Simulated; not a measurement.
# CaF2: the effect of functional

CaF2:

```
Ca F
1.0
     3.82311    0.00000    0.00000
     0.00000    3.82311    0.00000
     0.00000    0.00000    3.08218
Ca F
1 2
Direct
  0.00000 0.00000 0.50000
  0.50000 0.00000 0.00000
  0.00000 0.50000 0.00000
```

The cell comes from a database or a generator and needn't be the stable form of this composition.

The cell isn't the ideal one: volume scaled by 1.06.

Alike in all runs:

| Quantity | Value |
| --- | --- |
| Program | unnamed code |
| Task | single point |
| Potentials or basis | all-electron LAPW, scalar-relativistic |
| Basis error allowed | 0.002 eV/atom |
| k mesh | 7 × 7 × 9 |
| Occupations | fermi-dirac, width 0.05 eV |
| Spin | no spin polarisation |

```tsv
functional	cutoff	gap on the mesh (eV)	pressure (GPa)
LDA	222 eV (chosen from the basis error)	4.95	-11.1
PBEsol	224 eV (chosen from the basis error)	5.09	-7.2
r2SCAN	223 eV (chosen from the basis error)	?	?
```

Problem. What does the run with functional r2SCAN give?

Solution. gap on the mesh 5.84 eV; pressure -7.0 GPa.

Caveats: an odd mesh through Γ misses points on the zone boundary, where band edges often lie.

Wall time of the runs with 3 atoms in the input: LDA single point, 5.3 s; PBEsol single point, 5.4 s; r2SCAN single point, 6.6 s. They ran on 2 threads of Arm Neoverse V1. This isn't a like-for-like benchmark. The hosts were shared with other jobs. The program was a development build.
